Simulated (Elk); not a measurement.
**Fe: near-edge spectrum at the Fe L3 edge**

```
Fe
1.0
     0.00000    1.82778    1.82778
     1.82778    0.00000    1.82778
     1.82778    1.82778    0.00000
Fe
1
Cartesian
  0.0000 0.0000 0.0000
```

Conventional cell: a = 3.656 Å, b = 3.656 Å, c = 3.656 Å, α = 90.00°, β = 90.00°, γ = 90.00°. Fe (atom 1) has 12 Fe at 2.58 Å as nearest neighbours.

Structure from Materials Project entry mp-150 (possibly hypothetical), not relaxed further.

Runs of this kind can end on a higher state of the open shell or of the magnetic order, so this needn't be the ground state of the method.

The calculation used DFT, PBE, all-electron APW+lo, Dirac cores, scalar-relativistic bands with second-variational spin-orbit coupling in Elk 11.2.3 with local patches.

Settings: a Γ-centred 13×13×13 k mesh, Fermi–Dirac smearing of 0.272 eV, R·Kmax = 8 on the mean sphere radius, lmax = 10, spin-polarised from start moments Fe up, magnetisation along z, ending with a spin moment of 2.24 μB in the cell; no run of a second program bears this one out, and levels, gaps and moments can depend on Elk's basis and start; second-variational spin–orbit splittings of p shells run somewhat low.

The Fe 2p shell is put among the bands by a local orbital, and Im ε is summed over dipole transitions between independent particles: no core hole and no many-body shifts, Lorentzian width 0.27 eV, then smoothed by a Gaussian of σ = 0.45 eV. The mean is that of the xx, yy and zz components. Energies count from the threshold (the core level to the lowest empty state), 687 eV on the Kohn–Sham scale; measured edges lie higher. Transitions from the deeper spin–orbit partner start 12.7 eV higher and lie outside the range shown. Heights depend on the basis, and the smearing of the occupations adds weight just under the threshold. Peak positions grow less certain, by 1 to 2 eV, past some 12 eV over an onset, and fine ripples come from the finite k mesh.

Intensity scaled to 100 at the maximum of the mean:

```tsv
E − threshold (eV)	mean
-1.4	6
-0.7	17
0.0	41
0.6	69
1.3	91
1.9	99
2.6	71
3.3	39
3.9	25
4.6	18
5.3	14
5.9	12
6.6	11
7.2	13
7.9	15
8.6	14
9.2	14
9.9	13
10.5	15
11.2	18
```

Question: List the distinct peaks of the mean spectrum (prominence of 5 units or more within this range), on the full energy grid.

Answer: 1.8 eV (100).

Timing: the Elk run behind this needed 4.1 min (wall time) on one thread (processor not recorded).
